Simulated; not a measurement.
A plane-wave DFT run (scalar-relativistic PAW potentials unless the input names others): input and command.

```yaml
crystal:
  lattice:
    - [3.5779172051, 0.0, 0.0]
    - [0.0, 3.5779172051, 0.0]
    - [0.0, 0.0, 3.5779172051]
  atoms:
    - { symbol: Ni, position: [0.5, 0.0, 0.5] }
    - { symbol: Ni, position: [0.0, 0.5, 0.5] }
    - { symbol: Ni, position: [0.5, 0.5, 0.0] }
    - { symbol: Ge, position: [0.0, 0.0, 0.0] }
basis:
  ecutwfc: 420
kpoints:
  mp_grid: { grid: [1, 1, 1] }
hamiltonian:
  xc: pbe
scf:
  occupations: { method: gaussian, width: 0.15 }
  max_iter: 60
output:
  forces: true
  eigenvalues: true
  stress: true
```

```bash
dft run input.yaml --threads 1 --pin off --max-ram 2560MiB --backend cpu --events-out ev --progress --plain --runs-dir out
```

Abridged log:
```
Basis set: ecut = 420 eV, 895 PW (Γ), exchange–correlation on 48×48×48 points (8 copies of the dense FFT grid, shifted against one another)
Bands: 41, of which v1, the nominal top of the filled ones, is band 34 counted from 1 (33 counted from 0)
Symmetry: 48 space group operations
k-points: 1
SCF iter   1: F=—  HF=-21806.780445 eV  |F-HF|=—  |Δ(HF+E_count)|=         —  Δρ=1.59e-1  dr2=9.50e0  ethr=1.77e-3  ⟨swp⟩=9.0  Hψ=140  notcnv=0
SCF iter   2: F=—  HF=-21807.519733 eV  |F-HF|=—  |Δ(HF+E_count)|=   7.39e-1  Δρ=3.44e-1  dr2=3.62e1  ethr=1.77e-3  ⟨swp⟩=3.0  Hψ=89  notcnv=0  defer=1  recentre
SCF iter   3: F=—  HF=-21806.146854 eV  |F-HF|=—  |Δ(HF+E_count)|=    1.37e0  Δρ=1.31e-1  dr2=7.04e0  ethr=1.77e-3  ⟨swp⟩=3.0  Hψ=79  notcnv=0  defer=1
SCF iter   4: F=—  HF=-21805.600649 eV  |F-HF|=—  |Δ(HF+E_count)|=   5.46e-1  Δρ=7.64e-2  dr2=2.72e0  ethr=1.77e-3  ⟨swp⟩=2.0  Hψ=53  notcnv=0  defer=1
SCF iter   5: F=—  HF=-21805.914044 eV  |F-HF|=—  |Δ(HF+E_count)|=   3.13e-1  Δρ=2.67e-1  dr2=2.32e1  ethr=1.77e-3  ⟨swp⟩=2.0  Hψ=44  notcnv=0  defer=1  recentre
SCF iter   6: F=—  HF=-21805.534525 eV  |F-HF|=—  |Δ(HF+E_count)|=   3.80e-1  Δρ=8.14e-2  dr2=2.23e0  ethr=1.77e-3  ⟨swp⟩=2.0  Hψ=59  notcnv=0  defer=1
SCF iter   7: F=—  HF=-21806.174545 eV  |F-HF|=—  |Δ(HF+E_count)|=   6.40e-1  Δρ=2.89e-1  dr2=2.91e1  ethr=1.77e-3  ⟨swp⟩=2.0  Hψ=53  notcnv=0  defer=1  recentre
SCF iter   8: F=—  HF=-21806.099323 eV  |F-HF|=—  |Δ(HF+E_count)|=   7.52e-2  Δρ=2.85e-1  dr2=2.82e1  ethr=1.77e-3  ⟨swp⟩=1.0  Hψ=40  notcnv=0  defer=1
   ...
SCF iter  16: F=—  HF=-21805.460730 eV  |F-HF|=—  |Δ(HF+E_count)|=   1.01e-2  Δρ=4.68e-3  dr2=4.67e-3  ethr=2.19e-5  ⟨swp⟩=1.0  Hψ=40  notcnv=0  defer=1
SCF iter  17: F=—  HF=-21805.460258 eV  |F-HF|=—  |Δ(HF+E_count)|=   4.71e-4  Δρ=3.16e-3  dr2=1.04e-3  ethr=6.87e-6  ⟨swp⟩=2.0  Hψ=45  notcnv=0  defer=1
SCF iter  18: F=—  HF=-21805.460796 eV  |F-HF|=—  |Δ(HF+E_count)|=   5.38e-4  Δρ=3.54e-3  dr2=4.24e-3  ethr=1.53e-6  ⟨swp⟩=2.0  Hψ=64  notcnv=0  defer=1
SCF iter  19: F=—  HF=-21805.460896 eV  |F-HF|=—  |Δ(HF+E_count)|=   9.92e-5  Δρ=2.17e-3  dr2=1.68e-3  ethr=1.53e-6  ⟨swp⟩=1.0  Hψ=40  notcnv=0  defer=1
SCF iter  20: F=—  HF=-21805.460874 eV  |F-HF|=—  |Δ(HF+E_count)|=   2.15e-5  Δρ=5.56e-4  dr2=1.08e-4  ethr=1.53e-6  ⟨swp⟩=1.0  Hψ=40  notcnv=0  defer=1
SCF iter  21: F=—  HF=-21805.460884 eV  |F-HF|=—  |Δ(HF+E_count)|=   9.52e-6  Δρ=2.51e-5  dr2=2.05e-7  ethr=1.58e-7  ⟨swp⟩=1.0  Hψ=40  notcnv=0  defer=1
SCF iter  22: F=—  HF=-21805.460744 eV  |F-HF|=—  |Δ(HF+E_count)|=   1.40e-4  Δρ=1.87e-5  dr2=7.22e-8  ethr=1.47e-10  ⟨swp⟩=9.0  Hψ=176  notcnv=0
SCF iter  23: F=-21805.460744 eV  HF=-21805.460744 eV  |F-HF|=9.48e-9  |Δ(HF+E_count)|=   7.35e-9  Δρ=6.92e-6  dr2=1.63e-8  ethr=1.06e-10  ⟨swp⟩=2.0  Hψ=136  notcnv=0
SCF 1 converged in 23 iterations: F = -21805.460744 eV  dr2 = 1.63e-8
SCF converged after 23 iterations
Free energy (F): -21805.460744 eV
Harris-Foulkes:  -21805.460744 eV  (|F-HF|=9.48e-9)
Internal energy: -21804.976950 eV  (E = F + TS)
E sigma→0 (E₀):  -21805.218847 eV
Entropy (-TS):   -0.483794 eV (-120.949 meV/atom)
Fermi energy:    17.253913 eV
--- Forces (eV/Å), atoms counted from 1 ---
  atom   1  Ni     0.00000000     0.00000000     0.00000000
  atom   2  Ni     0.00000000     0.00000000     0.00000000
  atom   3  Ni     0.00000000     0.00000000     0.00000000
  atom   4  Ge     0.00000000     0.00000000     0.00000000
--- Stress (GPa, compression-positive) ---
       22.453257       0.000000       0.000000
        0.000000      22.453257       0.000000
        0.000000       0.000000      22.453257
  P = ⅓ Tr σ = 22.4533 GPa (224.533 kbar)
```

Task: What is wrong with this input?

Result: The fault is one k-point for a small cell (kpoints.mp_grid.grid: [14, 14, 14] → [1, 1, 1], the first being the value of the sound run). Setting it back cures it. The run converged all the same, with an energy at zero smearing 2.5 eV/atom above the reference's, pressure 22.45 GPa, largest force 0.000 eV/Å, no gap on the mesh, so convergence alone doesn't show that an input is right. A reference run from the same start on usual settings converged with pressure 0.02 GPa, largest force 0.000 eV/Å, no gap on the mesh.

It took 0.48 s on 1 thread of Intel(R) Xeon(R) 6975P-C (Granite Rapids), on a shared host, peak memory 0.3 GiB.